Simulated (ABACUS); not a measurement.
**YN in ABACUS: the effect of functional**

Crystal: YN.

```
CELL_PARAMETERS angstrom
-2.66553 0.00000 2.66553
0.00000 2.66553 2.66553
-2.66553 2.66553 0.00000
ATOMIC_POSITIONS crystal
Y 0.00000 0.00000 0.00000
N 0.75000 0.75000 0.75000
```

The cell comes from a database or a generator and needn't be the stable form of this composition.

The cell isn't the ideal one: volume scaled by 1.02.

Alike in all runs:

- Program: ABACUS 3.10.1
- Task: equation of state
- Potentials or basis: SG15 ONCV 1.2 PBE
- Cutoff: 1143 eV
- Density cutoff: 4572 eV
- Basis: plane waves
- k mesh: 6 × 6 × 6
- Occupations: fermi-dirac, width 0.05 eV
- Spin: no spin polarisation

One run gave: gap on the mesh 1.82 eV; pressure -7.6 GPa. Which functional did it use?
A. SCAN
B. LDA
C. r2SCAN
D. PBEsol

B.

| functional | gap on the mesh (eV) | pressure (GPa) |
| --- | --- | --- |
| LDA | 1.82 | -7.6 |
| PBEsol | 1.87 | -5.9 |
| r2SCAN | 2.34 | -4.0 |
| SCAN | 2.29 | -4.1 |

Caveats: the potentials were made for another functional, which shifts forces and pressure.

A k mesh can miss the band edges.

Wall times with 2 atoms in the input: LDA equation of state, 3.2 s; PBEsol equation of state, 3.5 s; SCAN equation of state, 12 s; r2SCAN equation of state, 13 s. They ran on 4 MPI ranks of Intel Xeon Platinum 8488C (Sapphire Rapids). Each time covers all that its run computed. The hosts were shared with other jobs, which can slow a run.
